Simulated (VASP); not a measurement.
Crystal: Zr.

```xyz
1
Lattice="-1.8100 1.8100 1.8100 1.8100 -1.8100 1.8100 1.8100 1.8100 -1.8100" Properties=species:S:1:pos:R:3 pbc="T T T"
Zr    0.0000    0.0000    0.0000
```

This isn't the form of Zr at room conditions, which is hcp.

```yaml
Program: VASP 6.6.1
Task: relaxation of cell and atoms
Functional: PBE
Dispersion: TS
Potentials_or_basis: VASP PAW PBE potentials, release 64 (Zr_sv)
Cutoff: 600 eV
k_mesh: 10 × 10 × 10
Occupations: fermi-dirac, width 0.05 eV
Spin: no spin polarisation
```

At the start: pressure -14.7 GPa; volume 23.72 Å³/atom.

Problem. Where does the relaxation end?

Solution. Over 5 steps the energy falls by 165.3 meV/atom and the volume is 19.94 Å³/atom (-15.9 %); space group Im-3m (No. 229, to 0.05 Å).

Step by step:
| step | energy change (eV) | largest force (eV/Å) | pressure (GPa) | volume (Å³) |
| --- | --- | --- | --- | --- |
| 1 | 0.0000 | 0.0000 | -14.74 | 23.72 |
| 2 | 0.0682 | 0.0000 | 25.12 | 16.99 |
| 3 | -0.1656 | 0.0000 | -2.86 | 20.45 |
| 4 | -0.1659 | 0.0000 | -0.44 | 20.01 |
| 5 | -0.1653 | 0.0000 | 0.00 | 19.94 |

Final structure:
```
Zr
1.0
    -1.70816    1.70816    1.70816
     1.70816   -1.70816    1.70816
     1.70816    1.70816   -1.70816
Zr
1
Direct
  0.00000 0.00000 0.00000
```

Caveat: atom-pairwise D2, TS and ULG terms overbind metals; the volume moved by over 15 % at a fixed basis, so the end points are rough; the volume moved by -16 % from the deposited cell, more than functionals usually miss; pairwise dispersion overbinds metals, which lowers pressure and volume.

Run time: the VASP run behind this needed 2.2 min of wall time on one MPI rank of Intel Xeon Platinum 8488C (Sapphire Rapids). The command was `mpirun -np 1 vasp_std > vasp.out`. The host was shared with other jobs.
